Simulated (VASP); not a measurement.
Crystal: TaO2.

```
Ta O
1.0
     5.00715    0.00000    0.00000
     0.00000    5.00715    0.00000
     0.00000    0.00000    2.87610
Ta O
2 4
Direct
  0.00000 0.00000 0.50000
  0.50000 0.50000 0.00000
  0.71472 0.28528 0.50000
  0.28528 0.71472 0.50000
  0.21472 0.21472 0.00000
  0.78528 0.78528 0.00000
```

The cell comes from a database or a generator and needn't be the stable form of this composition.

```yaml
Program: VASP 6.6.1
Task: relaxation of cell and atoms
Functional: LDA
Potentials_or_basis: VASP PAW LDA potentials, release 64 (Ta_pv, O)
Cutoff: 600 eV
k_mesh: 8 × 8 × 12
Occupations: gaussian, width 0.1 eV
Spin: no spin polarisation
```

At the start: pressure -13.0 GPa; volume 12.02 Å³/atom.

Task: Where does the relaxation end?

Result: Over 12 steps the energy falls by 25.3 meV/atom and the volume is 11.45 Å³/atom (-4.7 %); space group P4_2/mnm (No. 136, to 0.05 Å).

Step by step:
```
step  energy change (eV)  largest force (eV/Å)  pressure (GPa)  volume (Å³)
   1              0.0000                0.2671          -12.96        72.11
   2              0.4766                0.4116           34.82        62.43
   3             -0.1484                0.1155           -0.35        68.75
   4             -0.1486                0.1102            0.03        68.66
   5             -0.1486                0.1064            0.32        68.59
   6             -0.1504                0.0390            0.30        68.62
   7             -0.1511                0.0308            0.30        68.65
   8             -0.1511                0.0221           -0.70        68.88
   9             -0.1515                0.0031           -0.23        68.77
  10             -0.1515                0.0155            0.20        68.67
  11             -0.1515                0.0062            0.00        68.72
  12             -0.1515                0.0010            0.02        68.71
```

Final structure:
```xyz
6
Lattice="4.9150 0.0000 0.0000 0.0000 4.9150 0.0000 0.0000 0.0000 2.8445" Properties=species:S:1:pos:R:3 pbc="T T T"
Ta    4.9150    4.9150    1.4222
Ta    2.4575    2.4575    0.0000
O     3.5031    1.4118    1.4222
O     1.4118    3.5031    1.4222
O     1.0457    1.0457    2.8445
O     3.8693    3.8693    0.0000
```

Timing: the LDA cell relaxation behind this (6 atoms in its input) took 17 min (wall time) on one MPI rank of AMD EPYC 9R14 (Zen 4). The command was `mpirun -np 1 vasp_std > vasp.out`. The host was shared with other jobs, which can slow a run.
